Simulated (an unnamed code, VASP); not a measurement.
Two plane-wave programs on MgTe

```
CELL_PARAMETERS angstrom
4.21429 0.00000 0.00000
-2.10715 3.64969 0.00000
0.00000 0.00000 6.86211
ATOMIC_POSITIONS crystal
Mg 0.00000 0.00000 0.50000
Mg 0.00000 0.00000 0.00000
Te 0.33333 0.66667 0.25000
Te 0.66667 0.33333 0.75000
```

The cell comes from a database or a generator and needn't be the stable form of this composition.

Alike in both runs: task single point; functional PBEsol; k mesh 4 × 4 × 3; no spin polarisation.

|  | VASP | unnamed code |
| --- | --- | --- |
| version | VASP 6.6.1 | unnamed code |
| potentials or method | VASP PAW PBE potentials, release 64 (Mg, Te) | plane waves, PAW |
| plane-wave cutoff (eV) | 520 | 450 |
| occupations | gaussian, width 0.01 eV | fixed |
| valence electrons in the cell | 16 | 52 |

The unnamed code gave:

* gap on the k mesh at the Fermi level (eV): 1.43

**Question.** Estimate VASP's values.

**Answer.** gap on the k mesh at the Fermi level (eV): 1.41.

The two sets of potentials don't hold the same shells in valence.

Caveats: the k mesh is coarse (spacing up to 0.43 Å⁻¹), so the values aren't converged; spin-orbit coupling is left out, which moves the levels of the heavy elements; an odd mesh through Γ misses points on the zone boundary, where band edges often lie. PBEsol gaps usually lie below the measured ones, often by a third to a half.
